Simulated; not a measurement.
**CsCuO: computed DOS**

Space group Cmcm (No. 63). a = 5.899 Å, b = 10.238 Å, c = 5.086 Å, α = 90.00°, β = 90.00°, γ = 90.00°
```
atom  site  symmetry       x       y       z
  Cs    4c       m2m  0.0000  0.3285  0.2500
  Cu    4a     2/m..  0.0000  0.0000  0.0000
   O    4c       m2m  0.5000  0.3739  0.2500
```

The runs use the primitive cell with vectors (2.950, -5.119, 0.000), (2.950, 5.119, 0.000), (0.000, 0.000, 5.086) Å, to which the k mesh refers.

The cell is COD entry 1536958, as deposited and not checked against the literature; nothing was relaxed.

Spin–orbit coupling is left out, though it moves levels of the heavy atoms by tenths of an eV or more.

The calculation used DFT, PBE, all-electron LAPW, scalar-relativistic.

Numerical set-up: a Γ-centred 6×6×6 k mesh, Fermi–Dirac smearing of 0.08 eV, basis error target 0.5 meV/atom, no spin polarisation.

States per eV and cell, averaged over 0.6 eV, from -9.4 to 6.0 eV, with energies (bin centres) from the valence-band top; empty bins are left out. The partial columns, the largest 4 alone, are projections on Löwdin-orthogonalised atomic shells (those that the program's projection atoms carry: the occupied ones and, for some elements, an empty d or f shell; other empty shells have no column), summed over atoms of an element. Weights on diffuse s and p shells depend on that basis and aren't pure angular character.

```tsv
E (eV)	total	Cu 3d	Cs 5p	O 2p	Cs 6s
-9.2	9.89	0.05	9.44	0.22	0.08
-8.6	10.11	0.04	9.81	0.16	0.05
-5.6	2.10	0.68	0.03	1.20	0.01
-5.0	4.57	1.23	0.07	2.70	0.03
-4.4	1.41	0.67	0.02	0.69	0.01
-3.8	7.69	2.62	0.16	4.67	0.07
-3.2	4.94	1.60	0.10	2.72	0.14
-2.6	4.56	3.41	0.07	0.64	0.05
-2.0	15.12	13.55	0.08	0.39	0.11
-1.4	6.29	4.29	0.02	1.52	0.04
-0.8	3.57	2.04	0.01	1.26	0.04
-0.2	3.09	1.66	0.01	1.17	0.02
1.0	0.08	0.01	0.00	0.00	0.03
1.6	1.38	0.09	0.02	0.12	0.64
2.2	3.55	0.16	0.03	0.25	1.10
2.8	4.26	0.34	0.03	0.44	0.66
3.4	3.92	0.29	0.02	0.44	0.36
4.0	2.21	0.03	0.00	0.06	0.30
4.6	5.09	0.08	0.01	0.15	0.40
5.2	5.82	0.05	0.01	0.14	0.42
5.8	4.10	0.03	0.01	0.09	0.26
```

Q: Which of the resolved shells contributes most in the top eV of the valence band?

A: Cu 3d, with 55 % of all states there; O 2p follows with 37 %.

Q: Where is the centre of the filled Cu 3d states between -13 eV and the top of the filled states?

A: -2.29 eV from the valence-band top.

The run behind this (6 atoms in its input) took 5.7 min of wall time on 2 threads (processor not recorded). The program was a development build.
